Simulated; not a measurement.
**AgF: how the settings move a single-point run**

How sensitive is a single-point run of AgF to its settings? A reference run comes first, then two runs with altered input.

Method: reference: DFT, PBE, PAW with the program's default frozen-core files, scalar-relativistic.

### 1 The starting structure

Symmetry: Fm-3m, No. 225, cubic system. The conventional cell has a = 4.820 Å, b = 4.820 Å, c = 4.820 Å, α = 90.00°, β = 90.00°, γ = 90.00°. Around Ag (site symmetry m-3m) lie 6 F at 2.41 Å. Around F (site symmetry m-3m) lie 6 Ag at 2.41 Å.

Structure file:

```xyz
2
Lattice="0.0000 2.4102 2.4102 2.4102 0.0000 2.4102 2.4102 2.4102 0.0000" Properties=species:S:1:pos:R:3 pbc="T T T"
Ag    0.0000    0.0000    0.0000
F     2.4102    2.4102    2.4102
```

### 2 Reference

File input.yaml:

```yaml
crystal:
  lattice:
    - [0.0, 2.410209018, 2.410209018]
    - [2.410209018, 0.0, 2.410209018]
    - [2.410209018, 2.410209018, 0.0]
  atoms:
    - { symbol: Ag, position: [0.0, 0.0, 0.0] }
    - { symbol: F, position: [0.5, 0.5, 0.5] }
kpoints:
  mp_grid: { grid: [11, 11, 11] }
scf:
  occupations: { method: fermi_dirac, width: 0.02 }
hamiltonian:
  xc: pbe
  pseudopotentials: { kind: paw }
output:
  forces: true
  stress: true
  eigenvalues: true
  efg: { contact_densities: true }
  write_density: true
  write_potential: true
  elf: true
  volumetric_format: npy
```

Run with:

```
$ dft run input.yaml --threads 1 --pin off --max-ram 2048MiB --backend cpu --events-out ev --progress --plain --runs-dir out
```

From the output:

```text
[...]
Basis set: ecut = 420 eV, 537 PW (Γ), exchange–correlation on 48×48×48 points (8 copies of the dense FFT grid, shifted against one another)
[...]
k-points: 56 of 1331
[...]
SCF iter   1: F=—  HF=-8397.903189 eV  |F-HF|=—  |Δ(HF+E_count)|=         —  Δρ=3.68e-3  dr2=3.59e-3  ethr=1.77e-3  ⟨swp⟩=5.0  Hψ=4306  notcnv=0
preconditioner: auto → LDOS  [insulator: Δε(μ)=0.331 eV  Ē_g=14.440 eV  σ=0.020 eV  W_gap=0.81  n_scr=14 (ndim 8)  ℏωp=29.8 eV  f_vac=0.019  D(μ)=0.97/eV (n_scr^D=8)  ε∞_Penn≈5.3  β→1.0]
SCF iter   2: F=—  HF=-8397.903335 eV  |F-HF|=—  |Δ(HF+E_count)|=   1.46e-4  Δρ=1.37e-3  dr2=6.37e-4  ethr=1.38e-5  ⟨swp⟩=2.3  Hψ=1794  notcnv=0
[...]
SCF iter   5: F=—  HF=-8397.903163 eV  |F-HF|=—  |Δ(HF+E_count)|=   5.79e-6  Δρ=3.80e-5  dr2=1.77e-7  ethr=6.79e-8  ⟨swp⟩=2.0  Hψ=1440  notcnv=0
SCF iter   6: F=-8397.903164 eV  HF=-8397.903164 eV  |F-HF|=4.37e-11  |Δ(HF+E_count)|=   7.94e-7  Δρ=4.06e-6  dr2=3.47e-9  ethr=3.85e-10  ⟨swp⟩=8.1  Hψ=5972  notcnv=0
[...]
SCF converged after 6 iterations
Free energy (F): -8397.903164 eV
[...]
E sigma→0 (E₀):  -8397.902482 eV
[...]
Fermi energy:    10.439396 eV
[...]
  P = ⅓ Tr σ = 9.9085 GPa (99.085 kbar)
[...]
```

Wall time 3.8 s (1 thread of Intel Xeon Platinum 8259CL at 2.50GHz (Skylake/Cascade Lake), shared host).

### 3 Changing settings: dr2_threshold 1.0e-11, lower_state_search light

input.yaml, as its differences from that of step 2:

```diff
@@ -12,2 +12,4 @@
   occupations: { method: fermi_dirac, width: 0.02 }
+  convergence: { dr2_threshold: 1.0e-11 }
+  lower_state_search: light
 hamiltonian:
```

Run with:

```
$ dft run input.yaml --threads 1 --pin off --max-ram 2048MiB --backend cpu --events-out ev --progress --plain --runs-dir out
```

Standard output (excerpt; [...] marks lines left out):

```text
Ag: output.efg is read without spin–orbit coupling, which moves field gradients at and beside such atoms by some per cent and up to a factor of two; PAW files take it under magnetization.noncollinear and magnetization.spin_orbit
[...]
Pseudopotentials: kind: paw
Pseudopotential: Ag, paw, valence charge 19, recommended cutoff 420 eV (normal)
Pseudopotential: F, paw, valence charge 7, recommended cutoff 420 eV (normal)
Functional definition: PBE
[...]
Crystal: 2 atoms, lattice volume = 28.002 Å³
Basis set: ecut = 420 eV, 537 PW (Γ), exchange–correlation on 48×48×48 points (8 copies of the dense FFT grid, shifted against one another)
Bands: 17, of which v1, the nominal top of the filled ones, is band 13 counted from 1 (12 counted from 0)
Symmetry: 48 space group operations
Space group: Fm-3m (ITA 225), of the structure as read, at distance tolerance 3.0e-5 Å
k-points: 56 of 1331
[...]
SCF iter   1: F=—  HF=-8397.903189 eV  |F-HF|=—  |Δ(HF+E_count)|=         —  Δρ=3.68e-3  dr2=3.59e-3  ethr=1.77e-3  ⟨swp⟩=5.0  Hψ=4306  notcnv=0
[...]
SCF iter   8: F=-8397.903164 eV  HF=-8397.903164 eV  |F-HF|=1.82e-12  |Δ(HF+E_count)|=  4.18e-11  Δρ=4.59e-8  dr2=3.50e-13  ethr=1.00e-12  ⟨swp⟩=5.0  Hψ=3730  notcnv=0
[...]
SCF converged after 8 iterations
Free energy (F): -8397.903164 eV
[...]
E sigma→0 (E₀):  -8397.902482 eV
Entropy (-TS):   -0.001365 eV (-0.682 meV/atom)
Fermi energy:    10.439338 eV
[...]
--- Forces (eV/Å), atoms counted from 1 ---
  atom   1  Ag    -0.00000000     0.00000000    -0.00000000
  atom   2  F      0.00000000    -0.00000000     0.00000000
[...]
--- Stress (GPa, compression-positive) ---
        9.908602       0.000000       0.000000
       -0.000000       9.908602      -0.000000
       -0.000000      -0.000000       9.908602
  P = ⅓ Tr σ = 9.9086 GPa (99.086 kbar)
--- Band table (eV; the first three rows and the last of 56) ---
  k-point 0: bands = ["-78.7645", "-42.3070", "-42.3070", "-42.3070", "-12.2411", "6.7328", "6.7328", "6.7328", "8.3321", "8.3321", "8.3321", "8.7421", "8.7421", "9.7808", "25.7304", "28.9862", "28.9862"]
[...]
```

Wall time 3.5 s (1 thread of Intel Xeon Platinum 8259CL at 2.50GHz (Skylake/Cascade Lake), shared host).

The changed input (convergence setting and search for lower states) leaves the energy the same to the digits printed. Cost: 8 SCF cycles against 6.

### 4 Again, with ecutwfc 29.4 Ry

input.yaml, as its differences from that of step 2:

```diff
@@ -20,5 +20,3 @@
   efg: { contact_densities: true }
-  write_density: true
-  write_potential: true
-  elf: true
-  volumetric_format: npy
+basis:
+  ecutwfc: "29.4 Ry"
```

Run with:

```
$ dft run input.yaml --threads 1 --pin off --max-ram 2048MiB --backend cpu --events-out ev --progress --plain --runs-dir out
```

Standard output (excerpt; [...] marks lines left out):

```text
Warning: basis.ecutwfc = 400.00737781602356 eV is below the records' recommended 420 eV, and the density's cutoff is lower with it unless basis.ecutrho_ratio is high enough to keep the records' density cutoff: compare with a run at a higher cutoff
Ag: output.efg is read without spin–orbit coupling, which moves field gradients at and beside such atoms by some per cent and up to a factor of two; PAW files take it under magnetization.noncollinear and magnetization.spin_orbit
[...]
[... 4 set-up lines as earlier in the session ...]
[...]
Crystal: 2 atoms, lattice volume = 28.002 Å³
Basis set: ecut = 400.00737781602356 eV, 531 PW (Γ), exchange–correlation on 48×48×48 points (8 copies of the dense FFT grid, shifted against one another)
Bands: 17, of which v1, the nominal top of the filled ones, is band 13 counted from 1 (12 counted from 0)
[...]
k-points: 56 of 1331
[...]
SCF iter   1: F=—  HF=-8397.893887 eV  |F-HF|=—  |Δ(HF+E_count)|=         —  Δρ=3.47e-3  dr2=3.31e-3  ethr=1.77e-3  ⟨swp⟩=5.0  Hψ=4291  notcnv=0
[...]
SCF iter   6: F=-8397.893982 eV  HF=-8397.893982 eV  |F-HF|=2.58e-9  |Δ(HF+E_count)|=   1.60e-7  Δρ=2.72e-6  dr2=9.46e-10  ethr=3.85e-10  ⟨swp⟩=5.0  Hψ=3941  notcnv=0
[...]
SCF converged after 6 iterations
Free energy (F): -8397.893982 eV
[...]
E sigma→0 (E₀):  -8397.893299 eV
Entropy (-TS):   -0.001365 eV (-0.682 meV/atom)
Fermi energy:    10.438972 eV
[...]
--- Forces (eV/Å), atoms counted from 1 ---
  atom   1  Ag    -0.00000000    -0.00000000     0.00000000
  atom   2  F      0.00000000     0.00000000    -0.00000000
[...]
--- Stress (GPa, compression-positive) ---
        9.902228       0.000000       0.000000
       -0.000000       9.902228      -0.000000
        0.000000      -0.000000       9.902228
  P = ⅓ Tr σ = 9.9022 GPa (99.022 kbar)
--- Band table (eV; the first three rows and the last of 56) ---
  k-point 0: bands = ["-78.7633", "-42.3065", "-42.3065", "-42.3065", "-12.2440", "6.7305", "6.7305", "6.7305", "8.3320", "8.3320", "8.3320", "8.7420", "8.7420", "9.7800", "25.7308", "28.9867", "28.9867"]
[...]
```

It took 3 s on 1 thread of Intel Xeon Platinum 8259CL at 2.50GHz (Skylake/Cascade Lake), shared host.

Changing the cutoff moves the energy by +4.6 meV/atom. The lower cutoff gives the higher energy: the smaller basis describes the state less well. The log warns that the cutoff is under what these potentials recommend, so the shift is basis error.

### 5 Side by side

| run | ending | energy change | pressure (GPa) | gap (eV) | force (eV/Å) | cycles | time |
| --- | --- | --- | --- | --- | --- | --- | --- |
| reference | converged | 0 | 9.9 | 0.00 | 0.00 | 6 | 3.8 s |
| 1: dr2_threshold 1.0e-11, lower_state_search light | converged | 0.0 meV/atom | 9.9 | 0.00 | 0.00 | 8 | 3.5 s |
| 2: ecutwfc 29.4 Ry | converged | +4.6 meV/atom | 9.9 | 0.00 | 0.00 | 6 | 3 s |

Times don't compare one to one where runs were asked for different outputs or read a saved state (see the inputs); cycles may leave out searches for a lower state.

Residual by cycle in the longest SCF loop of each run; runs are numbered as in the table. The quantity is the density residual dr2, in eV.

| cycle | reference | run 1 | run 2 |
| --- | --- | --- | --- |
| 1 | 0.00359 | 0.00359 | 0.00331 |
| 2 | 6.4e-4 | 6.4e-4 | 7.6e-4 |
| 3 | 7.6e-5 | 7.6e-5 | 2.3e-4 |
| 4 | 1.8e-5 | 1.8e-5 | 1.4e-5 |
| 5 | 1.8e-7 | 1.8e-7 | 1.3e-7 |
| 6 | 3.5e-9 | 3.4e-9 | 9.5e-10 |
| 7 | - | 1.5e-11 | - |
| 8 | - | 3.5e-13 | - |

Of the converged runs whose energies compare with the reference's, «ecutwfc 29.4 Ry» moves the energy most (+4.6 meV/atom) and «dr2_threshold 1.0e-11, lower_state_search light» least (0.0 meV/atom). Run 2 ran under the cutoff that the potentials recommend, as the log warns, so basis error is mixed into its values.
